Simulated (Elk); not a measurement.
An Elk run on NbRu with settings drawn from a wide range, so not all are converged; totals and levels move with the basis, and no second program has checked them. The calculation used Elk 11.2.3 with local patches, DFT, Wu-Cohen GGA, all-electron APW+lo, Dirac cores, scalar-relativistic bands with second-variational spin-orbit coupling. Elk's input is in atomic units.

Command: `OMP_NUM_THREADS=1 elk` The run took 0.02 s on 1 thread of Intel(R) Xeon(R) Platinum 8375C CPU @ 2.90GHz (Ice Lake) (shared host), peak memory 0.03 GiB.

```
tasks
  0
  110
  115
  10

xctype
  26

rgkmax
  6.5

gmaxvr
  16

lmaxapw
  6

lmaxo
  6

lmaxi
  2

nrmtscf
  2.5

nempty
  4

epspot
  1e-05

epsengy
  0.0001

maxscl
  60

swidth
  0.008

stype
  1

lradstp
  4

mixtype
  1

hmaxvr
  6

tforce
  .false.

spinorb
  .true.

sppath
  './'

avec
  6.01688798081 0.00000000000 0.00000000000
  0.00000000000 6.01688798081 0.00000000000
  0.00000000000 0.00000000000 6.01688798081

atoms
  2
  'Nb.in'
  1
  0.000000000000 0.000000000000 0.000000000000   0.000 0.000 0.000
  'Ru.in'
  1
  0.500000000000 0.500000000000 0.500000000000   0.000 0.000 0.000

ngridk
  8 8 8

wplot
  120 100 1
  -0.55 0.3
```

Muffin-tin radii in the species files: Nb 2.40, Ru 2.40 bohr.

The cell comes from COD entry 1523398, which wasn't checked; take it as a given geometry.

**Question.** What does the run give?

**Answer.** It refused before any iteration.
```
Error(init0): requested spin-polarised run with spin-unpolarised
 exchange-correlation functional
```
